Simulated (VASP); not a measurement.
Here is a VASP 6.6.1 calculation.

File POSCAR:

```
CsBr
1.0
    0.0000000000      3.6610350593      3.6610350593
    3.6610350593      0.0000000000      3.6610350593
    3.6610350593      3.6610350593      0.0000000000
Cs Br
1 1
Direct
    0.0000000000      0.0000000000      0.0000000000
    0.5000000000      0.5000000000      0.5000000000
```

File INCAR.step1:

```
SYSTEM = CsBr
ALGO = Normal
EDIFF = 1E-8
ENCUT = 450
ISMEAR = 0
LASPH = .True.
LCHARG = .False.
LMIXTAU = .True.
LREAL = .False.
LWAVE = .True.
METAGGA = R2SCAN
NELM = 100
PREC = Accurate
SIGMA = 0.01
```

File INCAR.step2:

```
SYSTEM = CsBr
ALGO = Exact
EDIFF = 1E-8
ENCUT = 450
ISMEAR = 0
ISTART = 1
LASPH = .True.
LCHARG = .False.
LMIXTAU = .True.
LOPTICS = .True.
LREAL = .False.
LWAVE = .True.
METAGGA = R2SCAN
NBANDS = 247
NELM = 1
PREC = Accurate
SIGMA = 0.01
```

File INCAR.step3:

```
SYSTEM = CsBr
ALGO = EVGW0
EDIFF = 1E-8
ENCUT = 450
ENCUTGW = 150
ISMEAR = 0
ISTART = 1
LASPH = .True.
LCHARG = .False.
LMIXTAU = .True.
LREAL = .False.
LWAVE = .False.
METAGGA = R2SCAN
NBANDS = 247
NBANDSGW = 16
NELMGW = 1
NOMEGA = 48
PREC = Accurate
PRECFOCK = Fast
SIGMA = 0.01
```

File KPOINTS:

```
k-points
0
Gamma
  4 4 4
  0 0 0
```

Potentials or basis: VASP PAW PBE potentials, release 64 (Cs_sv_GW, Br_GW).

The run is started by

```console
$ cat potpaw_PBE.64/Cs_sv_GW/POTCAR potpaw_PBE.64/Br_GW/POTCAR > POTCAR
$ cp INCAR.step1 INCAR
$ mpirun -np 1 vasp_std > vasp.out
$ cp INCAR.step2 INCAR
$ mpirun -np 1 vasp_std > vasp.out
$ cp INCAR.step3 INCAR
$ mpirun -np 1 vasp_std > vasp.out
```

Estimate the quasiparticle gap.

6.98 eV.

What does it give for the least direct quasiparticle gap?

6.98 eV.

Estimate the band gap on the k mesh, mean-field level.

4.89 eV, direct.

Caveat: bands, screening cutoff and mesh are small and nothing is extrapolated, so the quasiparticle values aren't converged; spin-orbit coupling is left out, which moves the levels of the heavy elements.

Timing: the VASP run behind this (2 atoms in its input) took 13 min of wall time on one MPI rank of Intel Xeon Platinum 8488C (Sapphire Rapids). The host was shared with other jobs, which can slow a run.
